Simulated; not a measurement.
Relaxed sheet of FeCl₃:

```xyz
8
Lattice="6.1123 0.0000 0.0000 -3.0562 5.2934 0.0000 0.0000 0.0000 31.5074" Properties=species:S:1:pos:R:3 pbc="T T F"
Cl   -0.8715    1.7467   14.3716
Cl   -1.1078    5.1748   14.3716
Cl    1.9792    3.6654   14.3716
Fe    0.0000    3.5289   15.6035
Fe    0.0000    0.0000   15.9040
Cl    0.8715    1.7823   17.1358
Cl   -1.9484    3.6476   17.1358
Cl    1.0769    5.1570   17.1358
```

The calculation used DFT PBE+D3(BJ), scalar-relativistic, plane waves, PAW. Settings: cutoff 420 eV, Γ-centred mesh 9×9×1 on the computed 8-atom cell, Gaussian smearing of 0.02 eV; collinear spin from starting moments 0.28 0.28 0.28 4.18 4.18 0.28 0.28 0.28 μB. The sheet is isolated along c (Coulomb cut-off).

Atoms relax at each strain; stress is positive in compression. Unstrained: gap 0.50 eV, thickness 2.764 Å.

Task: Which strain in the plane gives ΔE (meV/cell) = 10.7, σxx (N/m) = -0.19, σyy (N/m) = -0.51?

Result: Strain along y (x held) of +2 %. Stress that grows in proportion gives ΔE = ½σεA, with A = 32.36 Å² unstrained, so ε is about +2.1 %; negative stress means stretching. The gap is then 0.48 eV.

The state reached may not be the lowest one. The program reads another magnetic order as possibly lower. An odd mesh misses points on the zone edge, so a gap read on it can be too wide. Moments started parallel, and an antiferromagnetic order may lie lower. An atom lies near a switch of its D3 coefficient C6 between reference coordination numbers, so the dispersion energy changes steeply there and can make or shift the minimum. Gaps are read on the k points sampled, so a band crossing between them can be missed. Semilocal functionals without U can misjudge the magnetic state of such a slab.

Wall time of the runs with 8 atoms in the input, where recorded: PBE+D3(BJ) cell relaxation (2 runs), 2.8 to 9.3 min each; PBE+D3(BJ) relaxation (2 runs), 6.6 to 8.2 min each. They ran on 4 threads (processor not recorded). The times give a sense of scale, and aren't a controlled comparison. The program was a development build.
